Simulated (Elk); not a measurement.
Band structure of NdMg$_{3}$

```yaml
crystal:
  lattice:
    - [0.00000, 3.69455, 3.69455]
    - [3.69455, 0.00000, 3.69455]
    - [3.69455, 3.69455, 0.00000]
  atoms:
    - { symbol: Nd, position: [0.00000, 0.00000, 0.00000] }
    - { symbol: Mg, position: [0.75000, 0.75000, 0.75000] }
    - { symbol: Mg, position: [0.50000, 0.50000, 0.50000] }
    - { symbol: Mg, position: [0.25000, 0.25000, 0.25000] }
```

Atoms are numbered in the order listed.

The cell is the one relaxed in the Materials Project (mp-1787), not relaxed further here; entries there can be hypothetical.

Where the f shell is localised, expect the real compound to differ from this run without U.

Runs of this kind can end on a higher state of the open shell or of the magnetic order, so this needn't be the ground state of the method.

No spin–orbit coupling, which matters for the heavy atoms here.

Computed with DFT, PBE, all-electron APW+lo, Dirac cores, scalar-relativistic bands in Elk 11.2.3 with local patches.

Sampling and basis: a Γ-centred 8×8×8 k mesh, Fermi–Dirac smearing of 0.0272 eV, R·Kmax = 8 on the mean sphere radius, lmax = 10, spin-polarised from start moments Nd1 up, ending with a cell moment of 3.66 μB; Elk's stock basis has no local orbital for empty d or f shells, so empty levels can lie too high; no run of a second program bears this one out, and levels, gaps and moments can depend on Elk's basis and start.

Points in fractions of the reciprocal vectors of this cell: Γ (0, 0, 0), X (0.5, 0, 0.5), U (0.625, 0.25, 0.625), K (0.375, 0.375, 0.75), L (0.5, 0.5, 0.5), W (0.5, 0.25, 0.75). The path joins them by straight lines in the order Γ–X–U–K–Γ–L–W–X; legs that retrace an earlier one aren't tabulated. Energies are in eV from the Fermi level.

Question: Metal or insulator at this level of theory?

Answer: No gap opens: metallic or semimetallic.

Question: Tabulate bands 16 to 23 of the spin-down channel, counted from the lowest band of the run, along the path.

Answer: 
```
k (1/Å)  point  band 16  band 17  band 18  band 19  band 20  band 21  band 22  band 23
   0.00      Γ   -17.20    -5.78    -0.32    -0.32    -0.31     1.44     1.45     1.64
   0.12          -17.20    -5.71    -0.47    -0.33    -0.33     0.91     1.48     1.79
   0.24          -17.20    -5.50    -0.81    -0.35    -0.35     0.16     1.57     1.99
   0.36          -17.20    -5.17    -1.17    -0.56    -0.35    -0.35     1.71     2.08
   0.49          -17.21    -4.74    -1.48    -1.22    -0.31    -0.31     1.83     2.11
   0.61          -17.21    -4.23    -1.81    -1.72    -0.25    -0.25     1.69     1.90
   0.73          -17.22    -3.68    -2.34    -1.86    -0.19    -0.19     1.21     1.94
   0.85      X   -17.22    -3.33    -2.68    -1.91    -0.16    -0.16     1.03     1.95
   0.95          -17.22    -3.29    -2.67    -1.97    -0.30    -0.18     1.30     1.92
   1.05          -17.21    -3.18    -2.62    -2.20    -0.42    -0.22     1.77     1.84
   1.15      U   -17.21    -3.06    -2.55    -2.53    -0.30    -0.27     1.63     2.02
   1.26          -17.21    -3.07    -2.68    -2.36    -0.74     0.25     1.51     2.04
   1.36          -17.21    -3.09    -2.76    -2.15    -1.08     0.72     1.27     2.04
   1.46          -17.21    -3.09    -2.76    -2.15    -1.08     0.72     1.27     2.03
   1.57          -17.21    -3.07    -2.68    -2.36    -0.74     0.25     1.50     2.02
   1.67      K   -17.21    -3.06    -2.55    -2.53    -0.30    -0.27     1.62     2.01
   1.78          -17.21    -3.34    -2.51    -2.42    -0.30     0.07     1.30     2.06
   1.90          -17.21    -3.88    -2.23    -2.15    -0.27     0.62     0.93     2.08
   2.01          -17.20    -4.40    -1.98    -1.70    -0.17     0.58     1.18     2.06
   2.12          -17.20    -4.87    -1.66    -1.22     0.02     0.27     1.34     2.00
   2.24          -17.20    -5.25    -1.29    -0.77     0.02     0.29     1.16     1.95
   2.35          -17.20    -5.54    -0.87    -0.45    -0.17     0.66     1.11     1.84
   2.46          -17.20    -5.72    -0.49    -0.33    -0.28     1.09     1.29     1.74
   2.57      Γ   -17.20    -5.78    -0.32    -0.32    -0.31     1.44     1.45     1.64
   2.70          -17.20    -5.71    -0.54    -0.30    -0.29     1.16     1.17     1.66
   2.82          -17.20    -5.50    -1.05    -0.26    -0.26     0.90     0.91     1.44
   2.94          -17.20    -5.16    -1.66    -0.30    -0.29     0.88     0.90     1.23
   3.06          -17.20    -4.72    -2.30    -0.41    -0.40     1.11     1.12     1.13
   3.19          -17.20    -4.19    -2.94    -0.50    -0.50     1.15     1.44     1.44
   3.31      L   -17.20    -3.67    -3.50    -0.54    -0.54     1.21     1.61     1.63
   3.41          -17.20    -3.62    -3.48    -0.73    -0.52     1.30     1.40     1.62
   3.51          -17.21    -3.47    -3.42    -1.12    -0.50     0.88     1.44     1.87
   3.61          -17.21    -3.32    -3.24    -1.55    -0.60     0.64     1.33     2.04
   3.71          -17.21    -3.18    -2.94    -1.94    -0.93     0.72     1.22     2.04
   3.81          -17.22    -3.01    -2.61    -2.27    -1.33     0.97     1.16     2.02
   3.91      W   -17.22    -2.91    -2.42    -2.42    -1.54     1.13     1.14     2.01
   4.02          -17.22    -3.00    -2.54    -2.28    -1.37     0.68     1.54     1.94
   4.12          -17.22    -3.16    -2.62    -2.11    -0.95     0.27     1.71     1.81
   4.23          -17.22    -3.29    -2.67    -1.97    -0.45    -0.04     1.31     1.92
   4.34      X   -17.22    -3.33    -2.68    -1.91    -0.16    -0.16     1.03     1.95
```

Run time: the Elk run behind this (4 atoms in its input) took 6.1 min of wall time on one thread (processor not recorded).
